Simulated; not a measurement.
**La3Cu3Bi4: 65Cu nuclear quadrupole resonance**

Cell: a Materials Project structure (computed, not necessarily an observed phase), atoms as given.

Space group I-43d (No. 220); a = 10.0827 Å.

| site | Wyckoff | site symmetry | x | y | z |
| --- | --- | --- | --- | --- | --- |
| La | 12b | -4.. | 0.7500 | 0.3750 | 0.5000 |
| Cu | 12a | -4.. | 0.2500 | 0.3750 | 0.0000 |
| Bi | 16c | .3. | 0.9198 | 0.0802 | 0.5802 |

One atom of each set is listed; the run and its k-mesh use a cell of 20 atoms with edges of 8.73, 8.73, 8.73 Å.

Method: Kohn–Sham DFT, PBE, plane waves and PAW, scalar-relativistic, 420 eV cutoff, Γ-centred 4×4×4 k-points, Fermi–Dirac smearing 0.02 eV.

65Cu: I = 3/2, Q = -204.0 mb (year-2017 value). Static lattice, zero field.

Task: Predict the zero-field 65Cu lines of each site.

Result: For I = 3/2 there is one line, ν = (|C_Q|/2)(1 + η²/3)^½.

| site | atoms | V_zz (10²¹ V/m²) | C_Q (MHz) | η | line frequencies (MHz) |
| --- | --- | --- | --- | --- | --- |
| Cu | 6 | -0.58 | 2.86 | 0.00 | 1.43 |

Task: And for 63Cu (I = 3/2, Q = -220.0 mb) on Cu?

Result: C_Q scales with Q to 3.09 MHz, with lines at 1.54 MHz.

An axis of threefold or higher order runs through Cu, so V_zz lies along it and η is zero.

Without spin–orbit coupling the gradients at and beside Bi can be off by some per cent, at some sites by more. With a gap of 0.3 eV on this mesh, small gradients can still move by 0.1 × 10²¹ V/m² or more as the k-mesh gets denser.

Timing: the run behind this (20 atoms in its input) needed 2 min (wall time) on one thread of Intel Xeon Platinum 8375C (Ice Lake). The command was `dft run input.yaml --threads 1 --pin off --max-ram 2560MiB --backend cpu --events-out ev --progress --plain --runs-dir out`. The host was shared, and the program was a development build.
